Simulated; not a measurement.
**EuF₂: frozen-core PAW against all-electron methods**

```
CELL_PARAMETERS angstrom
0.00000 2.89800 2.89800
2.89800 0.00000 2.89800
2.89800 2.89800 0.00000
ATOMIC_POSITIONS crystal
Eu 0.00000 0.00000 0.00000
F 0.25000 0.25000 0.25000
F 0.75000 0.75000 0.75000
```

Atom numbers follow the list: Eu1, F2, F3.

The cell is COD entry 1010395, as deposited and not checked against the literature; nothing was relaxed. It is an old determination, and later ones may differ.

Semilocal functionals without a Hubbard term describe localised f shells poorly; where the shell is localised, the real material differs.

Other magnetic orders may lie lower; this is the state that the run reached.

No spin–orbit coupling, which matters for the heavy atoms here.

Levels of theory: DFT, PBE, PAW with the program's default frozen-core files, scalar-relativistic; DFT, PBE, all-electron LAPW, scalar-relativistic.

For PAW: a Γ-centred 11×11×11 k mesh, Fermi–Dirac smearing of 0.05 eV, cutoff 420 eV, spin-polarised from start moments Eu1 7 μB. LAPW targets a basis error of 1 meV/atom. The runs share mesh, smearing and spin set-up. Plane-wave (PAW) pressures include the program's estimate of the Pulay term.

Stress and pressure are positive in compression.

Levels count from the Fermi level.

PAW results:

```json
{"quantity": "pressure (GPa)", "PAW": "3.05"}
{"quantity": "moment of the cell (μB)", "PAW": "6.999"}
{"quantity": "highest filled spin-up level at Γ (eV)", "PAW": "-0.300"}
{"quantity": "lowest empty spin-up level at Γ (eV)", "PAW": "2.328"}
{"quantity": "highest filled spin-up level at L (eV)", "PAW": "-0.246"}
{"quantity": "lowest empty spin-up level at L (eV)", "PAW": "2.480"}
{"quantity": "highest filled spin-up level at X (eV)", "PAW": "-0.205"}
{"quantity": "lowest empty spin-up level at X (eV)", "PAW": "0.598"}
```

(1) What does LAPW (all electrons) give for the same quantities?

Results:

(1) 
```
                              quantity    LAPW
                        pressure (GPa)    3.11
               moment of the cell (μB)   6.999
highest filled spin-up level at Γ (eV)  -0.301
  lowest empty spin-up level at Γ (eV)   2.351
highest filled spin-up level at L (eV)  -0.247
  lowest empty spin-up level at L (eV)   2.504
highest filled spin-up level at X (eV)  -0.207
  lowest empty spin-up level at X (eV)   0.612
```

Run times: of two timed runs behind this (inputs of 3 atoms), the shorter took 26 s of wall time and the longer 71 s, on one thread (processor not recorded). The program was a development build.
